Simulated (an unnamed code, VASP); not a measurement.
Two plane-wave programs on InAs

```
CELL_PARAMETERS angstrom
-0.02123 2.99273 2.94141
2.93001 0.00209 2.91810
2.93993 2.97934 -0.00783
ATOMIC_POSITIONS crystal
In 0.99656 0.99792 0.00855
As 0.75344 0.75208 0.74145
```

Change from the starting cell: all atoms moved at random, cell strained at random.

Alike in both runs: task single point; functional PBEsol; k mesh 12 × 12 × 12; occupations gaussian, width 0.1 eV; no spin polarisation.

|  | VASP | unnamed code |
| --- | --- | --- |
| version | VASP 6.6.1 | unnamed code |
| potentials or method | VASP PAW PBE potentials, release 64 (In_d, As) | scalar-relativistic, plane waves, PAW |
| plane-wave cutoff (eV) | 520 | 420 |
| valence electrons in the cell | 18 | 28 |

The unnamed code gave:

| Quantity | Value |
| --- | --- |
| gap on the k mesh at the Fermi level (eV) | none |
| pressure (GPa) | 6.2 |
| largest component of the traceless stress (GPa) | 1.77 |
| rms of the force components (eV/Å) | 0.347 |

Question: Which values does VASP return?

Answer: gap on the k mesh at the Fermi level (eV): none; pressure (GPa): 6.4; largest component of the traceless stress (GPa): 1.78; rms of the force components (eV/Å): 0.348.

Atom by atom the forces differ by 0.001 eV/Å (rms over components). A gap of «none» marks a metal or a gap that the smearing closes. The two sets of potentials don't hold the same shells in valence.

Caveats: the PAW data sets were made with another functional, which shifts forces and pressure a little (VASP).

Time and hardware:

- unnamed code: 127 s of wall time on 1 thread (processor not recorded), started by `dft run input.yaml --threads 1 --pin off --max-ram 1331MiB --backend cpu --events-out ev --progress --plain --runs-dir out`.

Each run was timed once on a host shared with other jobs, which can slow it. A run may also have computed things that aren't shown. The unnamed code was a development build.
